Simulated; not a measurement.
The system is PIr2.

```
CELL_PARAMETERS angstrom
0.00000 2.76750 2.76750
2.76750 0.00000 2.76750
2.76750 2.76750 0.00000
ATOMIC_POSITIONS crystal
Ir 0.75000 0.75000 0.75000
Ir 0.25000 0.25000 0.25000
P 0.00000 0.00000 0.00000
```

Base run:

| Property | Result |
| --- | --- |
| Program | unnamed code |
| Functional | r2SCAN |
| Potentials or basis | built-in PAW |
| Cutoff | 500 eV |
| Density cutoff | 2000 eV |
| k mesh | 6 × 6 × 6 |
| Occupations | fermi-dirac, width 0.05 eV |
| Spin | spin-orbit coupling, no magnetisation |

Its results: band gap on the k mesh none (metal or under the smearing width); pressure 2.3 GPa.

After a change of settings the same cell gave: band gap on the k mesh none (metal or under the smearing width); pressure -0.1 GPa. Which change was it?
A. functional from r2SCAN to LDA; cutoff from 500 eV to 420 eV; density cutoff from 2000 eV to 1680 eV
B. k mesh from 6 × 6 × 6 to 8 × 8 × 8; spin from spin-orbit coupling, no magnetisation to no spin polarisation; potential files from those of the base run to others of the same set
C. functional from r2SCAN to PBEsol; cutoff from 500 eV to 420 eV; density cutoff from 2000 eV to 1680 eV

C.

Caveats: the PAW data sets come from PBE, with cores solved anew for the run's functional, which leaves a small shift of forces and pressure.

Not every run made on this cell is shown here.

Wall times with 3 atoms in the input: r2SCAN band structure, 4.8 s; LDA band structure with spin-orbit coupling, 33 s; PBEsol band structure with spin-orbit coupling, 34 s; r2SCAN band structure with spin-orbit coupling, 39 s. They ran on 2 threads of Arm Neoverse V1 or Intel Xeon Platinum 8175M (Skylake/Cascade Lake). Each time covers all that its run computed. The hosts were shared, and the program was a development build.
